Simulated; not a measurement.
Here is a calculation.

File input.yaml:

```yaml
crystal:
  lattice:
    - [4.15, 0.0, 0.0]
    - [-2.075, 3.5940054257, 0.0]
    - [0.0, 0.0, 6.737]
  atoms:
    - { symbol: Cd, position: [0.665696, 0.334679, 0.499349], spin: 0.5 }
    - { symbol: Cd, position: [0.337956, 0.672726, -0.003254], spin: 0.5 }
    - { symbol: S, position: [0.668761, 0.337681, 0.871236] }
    - { symbol: S, position: [0.33726, 0.668565, 0.37607] }
kpoints:
  mp_grid: { grid: [5, 5, 3] }
scf:
  occupations: { method: methfessel_paxton, width: 0.05 }
  n_extra_bands: 32
hamiltonian:
  xc: r2scan
  pseudopotentials:
    kind: all_electron
    lapw: { basis_error: 0.001 }
    relativity: none
magnetization:
  spin_polarized: true
output:
  forces: true
  stress: true
relax:
  f_tol: 0.02
  max_steps: 60
```

Potentials or basis: all-electron LAPW, non-relativistic.

The run is started by

```sh
$ dft run input.yaml --threads 2 --pin off --max-ram 6144MiB --backend cpu --events-out ev --progress --plain --runs-dir out
```

(1) What does it give for the net moment?

(2) Predict the energy gained by relaxing.

Answers

(1) 0.00 μB per cell.

(2) 1.7 meV/atom.

Caveat: relativity is left out, which matters for the heavier elements; the starting moments weren't kept.

A run of the r2SCAN relaxation behind this (4 atoms in its input) took 4.3 min on 2 threads of Arm Neoverse V2, with a peak memory of 0.93 GiB. The host was shared, so the time is rough. The program was a development build.
